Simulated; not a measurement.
TlF, DFT, LDA, all-electron PAW with datasets made for the crystal, scalar-relativistic, run on 1 thread of Intel(R) Xeon(R) Platinum 8488C (Sapphire Rapids) on a shared host.

The cell is COD entry 1542071, as deposited and not checked against the literature; nothing was relaxed. The listed cell was then made from it by scaling, straining or moving an atom.

Command: `dft run input.yaml --threads 1 --pin off --max-ram 3072MiB --backend cpu --events-out ev --progress --plain --runs-dir out`

```yaml
crystal:
  lattice:
    - [-1.8855, 1.8855, 3.088075]
    - [1.8855, -1.8855, 3.088075]
    - [1.8855, 1.8855, -3.088075]
  atoms:
    - { symbol: Tl, position: [0.0, 0.0, 0.0] }
    - { symbol: F, position: [0.5, 0.5, 0.0] }
kpoints:
  mp_grid: { grid: [10, 10, 10] }
scf:
  occupations: { method: fermi_dirac, width: 0.02 }
hamiltonian:
  xc: lda
  pseudopotentials: { kind: all_electron, datasets: crystal }
output:
  forces: true
  stress: true
  eigenvalues: true
  efg: { contact_densities: true }
```

Question: How large is the problem that the program sets up?

Answer: 102 irreducible k-points, 413 plane waves at Γ, 14 bands.

Question: Estimate the wall time and the peak memory.

Answer: 10 s of wall time for 9 SCF iterations, with a peak of 0.62 GiB. Times on shared machines scatter by tens of per cent.

Question: And the same cell and mesh by PAW (frozen-core files), asked for forces, stress, eigenvalues, efg, write_density, write_potential, elf, on the same hardware?

Answer: 4.3 s, peak memory 0.46 GiB.
